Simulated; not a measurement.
The calculation used DFT LDA, scalar-relativistic, plane waves, PAW. Cutoff 420 eV, Γ-centred k meshes of 216 to 1728 points, fixed occupations in insulators, in metals Fermi–Dirac smearing of 0.15 eV (Gaussian, 0.2 eV, where magnetic), in cells with a very small gap Gaussian smearing of 0.01 eV, no spin polarisation. Some cells are trial structures made by swapping elements. Values of metals depend on mesh and smearing. Spin–orbit coupling is left out. Each crystal stands at its own equilibrium volume, in the symmetry named.

Order these crystals by the highest optical frequency at Γ (without the LO field), lowest first.
A. SnO (P4/nmm, 8 atoms in the cell, 16.4 Å³/atom, Sn next to 4 O)
B. Zr3N2 (R-3c, 10 atoms in the cell, 13.8 Å³/atom, N next to 6 Zr)
C. MgO2 (Pa-3, 12 atoms in the cell, 9.1 Å³/atom, Mg next to 6 O)
D. SnAu (P6_3/mmc, 4 atoms in the cell, 22.0 Å³/atom, Au next to 2 Au and 6 Sn)
E. TiGe (F-43m, 2 atoms in the cell, 23.1 Å³/atom, Ti next to 4 Ge)

Answers

D (166 cm⁻¹), E (260 cm⁻¹), A (505 cm⁻¹), B (565 cm⁻¹), C (931 cm⁻¹).

Run times: 5 timed runs behind this (LDA phonon) needed 43 s to 44 min of wall time each (median 4.2 min), on 1 to 4 threads of various AMD EPYC, Arm Neoverse and Intel Xeon processors (where recorded). Some hosts were shared, so the times are rough. The program was a development build.
